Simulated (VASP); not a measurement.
# FeO (Wuestite) (Fm-3m) in VASP: a series of runs, part 2 of 2

VASP 6.6.1. Earlier steps stand in the parts before.

### 3 Single point, LDA, collinear spin, ferromagnetic start

The input, INCAR:

```
PREC     = Accurate       # precision mode
ENCUT    = 300            # plane-wave cutoff, eV
EDIFF    = 1E-7           # SCF threshold, eV
ISMEAR   = 0              # smearing method
SIGMA    = 0.05           # smearing width, eV
LREAL    = False          # projectors in reciprocal space
LASPH    = True           # aspherical terms in the spheres
NELM     = 100            # most SCF steps
ALGO     = Normal         # electronic algorithm
ISIF     = 2              # what is computed and relaxed
LWAVE    = False          # write WAVECAR
LCHARG   = False          # write CHGCAR
ISPIN    = 2              # spin polarisation
MAGMOM   = 3 0            # initial moments
LORBIT   = 11             # projections on sites
LMAXMIX  = 4              # l up to which the mixer works
NBANDS   = 18             # bands
ADDGRID  = False
```

The input, KPOINTS:

```
Automatic mesh
0
Gamma
  9 9 9
```

The input, POSCAR:

```
FeO
1.0
    0.0000000000      2.1554000000      2.1554000000
    2.1554000000      0.0000000000      2.1554000000
    2.1554000000      2.1554000000      0.0000000000
Fe O
1 1
Direct
    0.0000000000      0.0000000000      0.0000000000
    0.5000000000      0.5000000000      0.5000000000
```

Potentials or basis: VASP PAW LDA potentials, release 64 (Fe, O).

Started as:

```sh
> cat potpaw_LDA.64/Fe/POTCAR potpaw_LDA.64/O/POTCAR > POTCAR
> mpirun -np 1 vasp_std > vasp.out
```

OUTCAR:

```text
PREC = Accurate
   ENCUT = 300
   EDIFF = 1E-7
   ISMEAR = 0
   LREAL = False
   LASPH = True
   NELM = 100
   ISIF = 2
   ISPIN = 2
   LORBIT = 11

 Found     35 irreducible k-points:

 Following reciprocal coordinates:
            Coordinates               Weight
  0.000000  0.000000  0.000000      1.000000
  0.111111  0.000000  0.000000      8.000000
  0.222222  0.000000  0.000000      8.000000
  0.333333  0.000000  0.000000      8.000000
  0.444444  0.000000  0.000000      8.000000
  0.111111  0.111111  0.000000      6.000000
   k-points           NKPTS =     35   k-points in BZ     NKDIM =     35   number of bands    NBANDS=     18
   number of dos      NEDOS =    301   number of ions     NIONS =      2
   total plane-waves  NPLWV =   5832
   dimension x,y,z NGX =    18 NGY =   18 NGZ =   18
   dimension x,y,z NGXF=    36 NGYF=   36 NGZF=   36
   ions per type =               1   1
   NGX,Y,Z   is equivalent  to a cutoff of   9.82,  9.82,  9.82 a.u.
   NGXF,Y,Z  is equivalent  to a cutoff of  19.63, 19.63, 19.63 a.u.
 SYSTEM =  unknown system
[... 205 lines left out ...]
      6       5.0798      1.00000
[... 103 lines left out ...]
      5       4.9065      1.00000
      6       5.4817      1.00000
[... 10 lines left out ...]
     17      29.5511      0.00000
     18      30.8920      0.00000

 [... further k-points ...]

------------------------ aborting loop because EDIFF is reached ----------------------------------------

  FORCE on cell =-STRESS in cart. coord.  units (eV):
  Direction    XX          YY          ZZ          XY          YZ          ZX
  --------------------------------------------------------------------------------------
  -------------------------------------------------------------------------------------
  Total       -6.5307918     -6.5307918     -6.5307918      0.0000000      0.0000000      0.0000000
  in kB     -522.4717210   -522.4717210   -522.4717210      0.0000000      0.0000000      0.0000000
  external PRESSURE =    -522.4717210 kB  Pullay stress =       0.0000000 kB

 VOLUME and BASIS-vectors are now :
 -----------------------------------------------------------------------------
  energy-cutoff  :      300.00
  volume of cell :       20.03
      direct lattice vectors                 reciprocal lattice vectors
     0.000000000  2.155400000  2.155400000    -0.231975503  0.231975503  0.231975503
     2.155400000  0.000000000  2.155400000     0.231975503 -0.231975503  0.231975503
     2.155400000  2.155400000  0.000000000     0.231975503  0.231975503 -0.231975503

 POSITION                                       TOTAL-FORCE (eV/Angst)
 -----------------------------------------------------------------------------------
      0.00000      0.00000      0.00000         0.000000      0.000000      0.000000
      2.15540      2.15540      2.15540         0.000000     -0.000000     -0.000000
 -----------------------------------------------------------------------------------
    total drift:                               -0.000000      0.000000     -0.000000

  FREE ENERGIE OF THE ION-ELECTRON SYSTEM (eV)
  ---------------------------------------------------
  free  energy   TOTEN  =       -16.5610899173 eV

  energy  without entropy=      -16.5587021970  energy(sigma->0) =      -16.55989606

 total charge

# of ion       s       p       d       tot
------------------------------------------
    1        0.293   0.365   6.094   6.752
    2        1.642   3.484   0.000   5.126
--------------------------------------------------
tot          1.935   3.849   6.094  11.878

 magnetization (x)

# of ion       s       p       d       tot
------------------------------------------
    1        0.025   0.022   3.535   3.582
    2        0.031   0.287   0.000   0.318
--------------------------------------------------
tot          0.056   0.309   3.535   3.900
```

stdout:

```text
POSCAR found type information on POSCAR FeO
 POSCAR found :  2 types and       2 ions
 scaLAPACK will be used
 LDA part: xc-table for (Slater(with rela. corr.)+CA(PZ))
 , standard interpolation
 POSCAR, INCAR and KPOINTS ok, starting setup
 FFT: planning ... GRIDC
 FFT: planning ... GRID_SOFT
 FFT: planning ... GRID
 WAVECAR not read
 entering main loop
```

Wall time 20 s (1 thread of Intel Xeon Platinum 8375C at 2.90GHz (Ice Lake), shared host); peak memory 0.12 GiB.

The run converged, but a check on its numbers failed (symmetry, net force, bounds or a known fault of this set-up), so they aren't taken as properties of the crystal.

Caveat: the cutoff lies under the usual one of these potentials, so the numbers hold a large basis-set error; the pressure on the cell as given is tens of GPa; a cell with one magnetic atom can't hold antiferromagnetic order, which such compounds often take; semilocal functionals often make such compounds metallic where correlation or magnetic order opens a gap, which also shifts bond lengths.

### 4 Single point, LDA, collinear spin, ferromagnetic start

INCAR, as its differences from that of step 3:

```diff
@@ -1,3 +1,3 @@
 PREC     = Accurate       # precision mode
-ENCUT    = 300            # plane-wave cutoff, eV
+ENCUT    = 700            # plane-wave cutoff, eV
 EDIFF    = 1E-7           # SCF threshold, eV
```

The input, KPOINTS:

```
Automatic mesh
0
Gamma
  6 6 6
```

POSCAR is that of step 3.

Started as:

```sh
> cat potpaw_LDA.64/Fe/POTCAR potpaw_LDA.64/O/POTCAR > POTCAR
> mpirun -np 1 vasp_std > vasp.out
```

Run time: 36 s. Hardware: 1 thread of Intel Xeon Platinum 8375C at 2.90GHz (Ice Lake), shared host; peak memory 0.15 GiB.

These settings aren't checked as converged: the numbers below hold their error.

What came out:

* Free energy: -16.3969 eV
* Pressure: -15.4 GPa
* Band gap on the k mesh: none (metal or under the smearing width)
* Net moment: 4.00 μB per cell
* Site moments: Fe +3.58; O +0.32 μB
* Valence electrons inside the program's atomic spheres: Fe 6.76; O 4.95

Caveat: the k mesh is coarse (spacing up to 0.42 Å⁻¹), so the values aren't converged; a cell with one magnetic atom can't hold antiferromagnetic order, which such compounds often take; semilocal functionals often make such compounds metallic where correlation or magnetic order opens a gap, which also shifts bond lengths.

### 5 Single point, LDA, collinear spin, ferromagnetic start

INCAR, as its differences from that of step 4:

```diff
@@ -1,3 +1,3 @@
 PREC     = Accurate       # precision mode
-ENCUT    = 700            # plane-wave cutoff, eV
+ENCUT    = 350            # plane-wave cutoff, eV
 EDIFF    = 1E-7           # SCF threshold, eV
```

The input, KPOINTS:

```
Automatic mesh
0
Gamma
  9 9 9
```

POSCAR is that of step 4.

Started as:

```sh
> cat potpaw_LDA.64/Fe/POTCAR potpaw_LDA.64/O/POTCAR > POTCAR
> mpirun -np 1 vasp_std > vasp.out
```

Run time: 25 s. Hardware: 1 thread of Intel Xeon Platinum 8375C at 2.90GHz (Ice Lake), shared host; peak memory 0.12 GiB.

The run converged, but a check on its numbers failed (symmetry, net force, bounds or a known fault of this set-up), so they aren't taken as properties of the crystal.

Caveat: the cutoff lies under the usual one of these potentials, so the numbers hold a large basis-set error; the pressure on the cell as given is tens of GPa; a cell with one magnetic atom can't hold antiferromagnetic order, which such compounds often take; semilocal functionals often make such compounds metallic where correlation or magnetic order opens a gap, which also shifts bond lengths.

### 6 Single point, LDA, collinear spin, ferromagnetic start

INCAR, as its differences from that of step 5:

```diff
@@ -1,3 +1,3 @@
 PREC     = Accurate       # precision mode
-ENCUT    = 350            # plane-wave cutoff, eV
+ENCUT    = 400            # plane-wave cutoff, eV
 EDIFF    = 1E-7           # SCF threshold, eV
```

KPOINTS is that of step 5.

POSCAR is that of step 5.

Potentials or basis: VASP PAW LDA potentials, release 64 (Fe, O).

Started as:

```sh
> cat potpaw_LDA.64/Fe/POTCAR potpaw_LDA.64/O/POTCAR > POTCAR
> mpirun -np 1 vasp_std > vasp.out
```

It took 24 s on 1 thread of Intel Xeon Platinum 8375C at 2.90GHz (Ice Lake), shared host; peak memory 0.13 GiB.

These settings aren't checked as converged: the numbers below hold their error.

Results:

| Property | Result |
| --- | --- |
| Free energy | -16.4183 eV |
| Band gap on the k mesh | none (metal or under the smearing width) |
| Net moment | 4.00 μB per cell |
| Site moments | Fe +3.58; O +0.32 μB |
| Valence electrons inside the program's atomic spheres | Fe 6.76; O 4.99 |

Caveat: the cutoff is under 1.25 times the usual one of these potentials, so pressure, stress and relaxed cells hold a basis-set (Pulay) error; a cell with one magnetic atom can't hold antiferromagnetic order, which such compounds often take; semilocal functionals often make such compounds metallic where correlation or magnetic order opens a gap, which also shifts bond lengths.

### 7 The reference run

An earlier run on the cell as given: functional PBE; potentials or basis VASP PAW PBE potentials, release 64 (Fe, O); cutoff 520 eV; k mesh 11 × 11 × 11; occupations fermi-dirac, width 0.05 eV; collinear spin, ferromagnetic start; starting moments [3.0, 0.0] μB.

- Pressure: -0.1 GPa
- Band gap on the k mesh: none (metal or under the smearing width)
- Net moment: 4.00 μB per cell
- Site moments: Fe +3.62; O +0.30 μB
- Valence electrons inside the program's atomic spheres: Fe 6.73; O 4.99
